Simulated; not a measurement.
Crystal: SmAl3Pd2.

```
Sm Pd Al
1.0
     5.41310    0.00000    0.00000
    -2.70655    4.68788    0.00000
     0.00000    0.00000    4.19971
Sm Pd Al
1 2 3
Direct
  0.00000 0.00000 0.00000
  0.66667 0.33333 0.00000
  0.33333 0.66667 0.00000
  0.00000 0.50000 0.50000
  0.50000 0.50000 0.50000
  0.50000 0.00000 0.50000
```

A run of the program on this cell left the log below. Logs are shortened: lines on timing, memory, paths and dates and some standing lists are left out, and cuts for length are marked.

```text
Warning: RAYON_NUM_THREADS=2 ignored (pool sized by the plan → 2); use --threads N
Sm: projections on atomic orbitals take those of the free atom [Kr 4d10] 4f6 5s2 5p6 5d0 6s2, of charge +0.00 (hamiltonian.pseudopotentials.projection_atoms); the dataset's partial waves leave at most 1.0e-3 of an orbital's norm unspanned inside its sphere
Pd: projections on atomic orbitals take those of the free atom [Ar 3d10] 4s2 4p6 4d10, of charge +0.00 (hamiltonian.pseudopotentials.projection_atoms); the dataset's partial waves leave at most 1.0e-5 of an orbital's norm unspanned inside its sphere
Al: projections on atomic orbitals take those of the free atom [Ne] 3s2 3p1, of charge +0.00 (hamiltonian.pseudopotentials.projection_atoms); the dataset's partial waves leave at most 3.3e-8 of an orbital's norm unspanned inside its sphere
Engine: dft, aarch64-unknown-linux-gnu
Pseudopotentials: kind: paw
Pseudopotential: Sm, paw, valence charge 16, recommended cutoff 420 eV (normal), Sm.paw
Pseudopotential: Pd, paw, valence charge 18, recommended cutoff 420 eV (normal), Pd.paw
Pseudopotential: Al, paw, valence charge 3, recommended cutoff 420 eV (normal), Al.paw
Functional definition: PBEsol
  exchange = pbesol_x
  correlation = pbesol_c
Crystal: 6 atoms, lattice volume = 106.572 Å³
Basis set: ecut = 420 eV, 2061 PW (Γ), exchange–correlation on 80×80×60 points (8 copies of the dense FFT grid, shifted against one another)
Bands: 40, of which v1, the nominal top of the filled ones, is band 31 counted from 1 (30 counted from 0)
Symmetry: 24 space group operations
Space group: P6/mmm (ITA 191), of the structure as read, at distance tolerance 4.7e-5 Å
Magnetic group: BNS 191.233 (UNI 1463), of the structure as read, at distance tolerance 4.7e-5 Å
k-points: 15 of 125
Non-local potential: Sm, projectors of the file, l = 0: 3, l = 1: 2, l = 2: 2, l = 3: 3
[... 142 lines left out ...]
  E_kinetic    = 1443.587303
  E_local      = -7318.388087  (includes V_loc(G=0)·N_el)
  E_nonlocal   = 882.035263
  E_hartree    = 3085.832501
  E_xc         = -631.505613
  E_vxc        = -705.872713  (∫ρ·V_xc dr)
  E_hubbard    = 2.823224  (on-site DFT+U / exact-exchange correction)
  E_vhub       = -56.471805  (the Hubbard potential's part of the band-sum identity)
  E_paw        = -14869.403099  (= ΣΔE_a)
  E_vpaw       = -899.552719  (= ΣTr[D̂ρ^β])
  E_aug_tail   = 0.000402  (compensation charges beyond the density's cutoff)
  E_ewald      = -6128.741563
  E_core_change = 1.174223  (= ΣΔE_core)
  E_smearing   = -0.035669  (= −TS)
  E_closure    = 0.000000  (closes the sum)
  Σ components = -23532.621116   (vs F -23532.621116, Δ=0.00e0)
--- Forces (eV/Å), atoms counted from 1 ---
  atom   1  Sm    -0.00000000     0.00000000     0.00000000
  atom   2  Pd     0.00000000     0.00000000    -0.00000006
  atom   3  Pd    -0.00000000    -0.00000000     0.00000006
  atom   4  Al    -0.00000000     0.00000000     0.00000000
  atom   5  Al    -0.00000000     0.00000000     0.00000000
  atom   6  Al     0.00000000     0.00000000     0.00000000
  max |Σ_I F_I| component: 4.63e-18 eV/Å
--- Stress (GPa, compression-positive) ---
        4.495921       0.000000       0.000000
       -0.000000       4.495921      -0.000000
        0.000000      -0.000000       0.956203
  P = ⅓ Tr σ = 3.3160 GPa (33.160 kbar)
--- Band table (eV; the first three rows and the last of 46) ---
  k-point 0 ↑: bands = ["-71.0502", "-71.0466", "-37.0048", "-36.9975", "-36.8036", "-36.8036", "-36.7656", "-36.7656", "-26.0062", "-5.7997", "-5.7997", "-5.6737", "3.1522", "6.1504", "6.9536", "7.1794", "7.1794", "7.4345", "7.4345", "8.0003", "8.0003", "8.0480", "8.0480", "10.1187", "10.1187", "10.9158", "11.1996", "11.1996", "11.4481", "11.7843", "11.7843", "12.2095", "12.2339", "12.2625", "12.5971", "12.5971", "15.7968", "15.7968", "16.4964", "16.7195"]
  k-point 1 ↑: bands = ["-71.0501", "-71.0468", "-37.0054", "-36.9978", "-36.8034", "-36.8034", "-36.7656", "-36.7656", "-26.0041", "-5.7934", "-5.7934", "-5.7354", "3.5699", "6.5454", "6.7427", "6.7427", "7.0174", "7.6237", "7.6237", "7.7718", "7.7718", "8.1375", "8.1375", "10.0064", "10.7189", "10.7189", "10.7928", "11.2958", "11.2958", "11.7174", "11.7897", "11.7897", "11.8132", "12.3984", "12.3984", "13.4036", "16.2375", "16.2375", "16.3268", "16.3268"]
  k-point 2 ↑: bands = ["-71.0501", "-71.0473", "-37.0065", "-36.9984", "-36.8031", "-36.8031", "-36.7658", "-36.7658", "-26.0006", "-5.8326", "-5.7836", "-5.7836", "4.5883", "6.3399", "6.3399", "7.0401", "7.5418", "7.5418", "7.5682", "7.7189", "7.7189", "8.0020", "8.1591", "8.1591", "9.8320", "11.2915", "11.4831", "11.4831", "11.6884", "11.7290", "11.7290", "11.9932", "11.9932", "12.0548", "12.0548", "14.6473", "14.6473", "15.0464", "15.4620", "16.6695"]
  k-point 22 ↓: bands = ["-71.0487", "-71.0478", "-37.0010", "-36.9994", "-36.8073", "-36.7902", "-36.7800", "-36.7624", "-23.3773", "-3.8628", "-3.8378", "-3.7410", "4.6937", "5.1151", "6.5173", "7.0200", "7.1861", "7.2839", "7.3860", "7.5642", "8.2134", "8.5907", "8.7937", "9.1501", "9.5394", "11.5755", "12.1577", "12.3739", "13.8157", "14.0630", "16.5024", "16.6254", "17.2980", "17.7195", "18.1575", "18.4158", "18.6687", "19.1153", "19.6745", "19.8003"]
Occupation matrices written to <dir>
```

Question: Write the input and the command behind it.

Answer: Single point with PBEsol+U, collinear spin, ferromagnetic start. The files as run (others can give the same):

input.yaml
```yaml
crystal:
  lattice:
    - [5.4131, 0.0, 0.0]
    - [-2.70655, 4.6878821132, 0.0]
    - [0.0, 0.0, 4.19971]
  atoms:
    - { symbol: Sm, position: [0.0, 0.0, 0.0], spin: 5.0 }
    - { symbol: Pd, position: [0.6666666667, 0.3333333333, 0.0] }
    - { symbol: Pd, position: [0.3333333333, 0.6666666667, 0.0] }
    - { symbol: Al, position: [0.0, 0.5, 0.5] }
    - { symbol: Al, position: [0.5, 0.5, 0.5] }
    - { symbol: Al, position: [0.5, 0.0, 0.5] }
hamiltonian:
  xc: pbesol
  pseudopotentials: { kind: paw }
  hubbard:
    sites:
      - { species: Pd, l: d, u_eff: 5.0 }
      - { species: Sm, l: f, u_eff: 5.0 }
magnetization:
  spin_polarized: true
kpoints:
  mp_grid: { grid: [5, 5, 5] }
scf:
  occupations: { method: fermi_dirac, width: 0.05 }
output:
  forces: true
  stress: true
  eigenvalues: true
```

Potentials or basis: built-in PAW.
Run with:
```bash
$ dft run input.yaml --threads 2 --pin off --max-ram 5632MiB --backend cpu --events-out ev --progress --plain --runs-dir out
```

Caveat: the magnetic or orbital state may not be the lowest; spin-orbit coupling is left out, which moves the levels of the heavy elements; the PAW data sets come from PBE, with cores solved anew for the run's functional, which leaves a small shift of forces and pressure.

The PBEsol+U single point behind this (6 atoms in its input) took 4.1 min (wall time) on 2 threads of Arm Neoverse V1, with a peak memory of 0.9 GiB. The host was shared with other jobs. The program was a development build.
